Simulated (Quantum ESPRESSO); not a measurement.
A run of Quantum ESPRESSO 7.5 is set up as follows.

scf.in

```
&CONTROL
  calculation = 'scf'
  prefix = 'pwscf'
  outdir = './tmp'
  pseudo_dir = './pseudo'
/
&SYSTEM
  ibrav = 0
  nat = 2
  ntyp = 2
  ecutwfc = 120
  nbnd = 20
  occupations = 'smearing'
  smearing = 'fd'
  degauss = 0.00367493
  force_symmorphic = .true.
/
&ELECTRONS
  conv_thr = 4d-10
  electron_maxstep = 120
  mixing_beta = 0.5
/
ATOMIC_SPECIES
Cd   112.4140 Cd.upf
O     15.9990 O.upf
CELL_PARAMETERS angstrom
   0.0000000000    2.3495000000    2.3495000000
   2.3495000000    0.0000000000    2.3495000000
   2.3495000000    2.3495000000    0.0000000000
ATOMIC_POSITIONS crystal
Cd     0.0000000000    0.0000000000    0.0000000000
O      0.5000000000    0.5000000000    0.5000000000
K_POINTS automatic
10 10 10 0 0 0
```

Contents of nscf.in:

```
&CONTROL
  calculation = 'nscf'
  prefix = 'pwscf'
  outdir = './tmp'
  pseudo_dir = './pseudo'
/
&SYSTEM
  ibrav = 0
  nat = 2
  ntyp = 2
  ecutwfc = 120
  nbnd = 163
  occupations = 'smearing'
  smearing = 'fd'
  degauss = 0.00367493
  force_symmorphic = .true.
/
&ELECTRONS
  conv_thr = 1d-08
  diago_full_acc = .true.
  diago_thr_init = 1d-06
/
ATOMIC_SPECIES
Cd   112.4140 Cd.upf
O     15.9990 O.upf
CELL_PARAMETERS angstrom
   0.0000000000    2.3495000000    2.3495000000
   2.3495000000    0.0000000000    2.3495000000
   2.3495000000    2.3495000000    0.0000000000
ATOMIC_POSITIONS crystal
Cd     0.0000000000    0.0000000000    0.0000000000
O      0.5000000000    0.5000000000    0.5000000000
K_POINTS automatic
4 4 4 0 0 0
```

Potentials or basis: PseudoDojo 0.4 SR PBE stringent.

The run is started by

```sh
$ OMP_NUM_THREADS=1 pw.x -in scf.in > scf.out
$ OMP_NUM_THREADS=1 pw.x -in nscf.in > nscf.out
```

Q: Estimate the band gap on the k mesh, mean-field level.

A: None (metal or under the smearing width).

Caveat: the k mesh is coarse (spacing up to 0.58 Å⁻¹), so the values aren't converged; this crystal is a semiconductor, whose small gap the functional closes, so the metal is an error of the method.

Time and hardware: the PBE single point behind this (2 atoms in its input) took 35 s on one thread of AMD EPYC 9R45 (Zen 5). The host was shared with other jobs.
